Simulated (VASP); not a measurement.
SrFe2As2:

```
Sr Fe As
1.0
     0.00000    2.78915    6.14825
     2.75875    0.00000    6.14825
     2.75875    2.78915    0.00000
Sr Fe As
1 2 2
Cartesian
  0.0000 0.0000 0.0000
  4.1381 4.1837 9.2224
  1.3794 1.3946 3.0741
  2.7588 2.7891 4.4415
  2.7588 2.7891 7.8550
```

Base run:

* Program: VASP 6.6.1
* Functional: PBEsol
* Potentials or basis: VASP PAW PBE potentials, release 64 (Sr_sv, Fe_sv, As_d)
* Cutoff: 600 eV
* k mesh: 6 × 6 × 6
* Occupations: fermi-dirac, width 0.02 eV
* Spin: collinear spin, ferromagnetic start
* Starting moments: [0.0, 2.5, 2.5, 0.0, 0.0] μB

Its results: band gap on the k mesh none (metal or under the smearing width); pressure -9.6 GPa; net moment 1.33 μB per cell; site moments Sr +0.01; Fe +0.67; As -0.05 μB; largest force 1.383 eV/Å.

Task: After a change of settings the same cell gave: band gap on the k mesh none (metal or under the smearing width); pressure -8.6 GPa; net moment 1.31 μB per cell; site moments Sr +0.00; Fe +0.69; As -0.04 μB; largest force 1.342 eV/Å. Which change was it?
A. functional from PBEsol to r2SCAN; potentials or basis from VASP PAW PBE potentials, release 64 (Sr_sv, Fe_sv, As_d) to VASP PAW PBE potentials, release 64 (Sr_sv, Fe, As); cutoff from 600 eV to 520 eV; valence electrons from 72 to 36
B. potentials or basis from VASP PAW PBE potentials, release 64 (Sr_sv, Fe_sv, As_d) to VASP PAW PBE potentials, release 64 (Sr_sv, Fe, As); cutoff from 600 eV to 520 eV; k mesh from 6 × 6 × 6 to 9 × 9 × 9; valence electrons from 72 to 36
C. potentials or basis from VASP PAW PBE potentials, release 64 (Sr_sv, Fe_sv, As_d) to VASP PAW PBE potentials, release 64 (Sr_sv, Fe, As); cutoff from 600 eV to 500 eV; valence electrons from 72 to 36

Result: C.

Caveats: the PAW data sets were made with another functional, which shifts forces and pressure a little; only a ferromagnetic start was run, and an antiferromagnetic order may lie lower in energy.

Cost: 5 timed runs behind this (inputs of 5 atoms) took 2.9 to 12 min of wall time each (median 7.1 min), on one MPI rank of Intel Xeon 6975P-C (Granite Rapids). Launch command: `mpirun -np 1 vasp_std > vasp.out`. The hosts were shared with other jobs.
